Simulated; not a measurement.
Before relaxation, OH put at a top P site (P, Cmce (No. 64), (0 1 0) face):

```yaml
crystal:
  lattice:
    - [3.32252, 0.00000, 0.00000]
    - [0.00000, 4.16686, 0.00000]
    - [0.00000, 0.00000, 27.14412]
  atoms:
    - { symbol: P, position: [0.50000, 0.92810, 0.31314] }
    - { symbol: P, position: [0.00000, 0.57190, 0.31314] }
    - { symbol: P, position: [0.50000, 0.07190, 0.39303] }
    - { symbol: P, position: [0.00000, 0.42810, 0.39303] }
    - { symbol: P, position: [0.00000, 0.92782, 0.50055] }
    - { symbol: P, position: [0.50000, 0.57218, 0.50055] }
    - { symbol: P, position: [0.00000, 0.07324, 0.58026] }
    - { symbol: P, position: [0.50000, 0.42676, 0.58026] }
    - { symbol: O, position: [0.00000, 0.07324, 0.64436] }
    - { symbol: H, position: [0.87997, 0.06580, 0.67678] }
```

Method: DFT PBE+D3(BJ), scalar-relativistic, plane waves, PAW. Cutoff 420 eV; k points 9×7×1 on the computed 10-atom cell (Γ-centred); Gaussian smearing, width 0.10 eV; no spin polarisation. A dipole correction removes the field between periodic images along c.

Atoms 1, 2, 3, 4 (counted from 1) are held. The cell is fixed. Force threshold 0.03 eV/Å.

| step | E − E_final (eV) | largest force (eV/Å) |
| --- | --- | --- |
| 1 | 0.934 | 1.948 |
| 2 | 0.709 | 1.624 |
| 3 | 0.462 | 1.991 |
| 4 | 0.241 | 1.519 |
| 5 | 0.129 | 1.845 |
| 6 | 0.066 | 0.883 |
| 7 | 0.034 | 0.791 |
| 8 | 0.011 | 0.371 |
| 9 | 0.012 | 0.197 |
| 10 | 0.001 | 0.131 |
| 11 | 0.000 | 0.024 |
| 12 | 0.000 | 0.024 |

Task: What is the final structure?

Result:
```
CELL_PARAMETERS angstrom
3.32252 0.00000 0.00000
0.00000 4.16686 0.00000
0.00000 0.00000 27.14412
ATOMIC_POSITIONS crystal
P 0.50000 0.92810 0.31314
P 0.00000 0.57190 0.31314
P 0.50000 0.07190 0.39303
P 0.00000 0.42810 0.39303
P 0.99719 0.04074 0.49160
P 0.49731 0.69348 0.50066
P 0.00838 0.24745 0.58965
P 0.50518 0.61396 0.58130
O 0.03813 0.24353 0.65217
H 0.81231 0.11741 0.66473
```

The end is the local minimum or symmetric point that this start leads to.

The cell has an odd number of electrons and was run without spin polarisation, which forces a half-filled band: energy, forces and stress belong to that artificial state.

Cost: 1 run of about 3.8 core-minutes, on Intel Xeon 6975P-C (Granite Rapids) (shared hosts).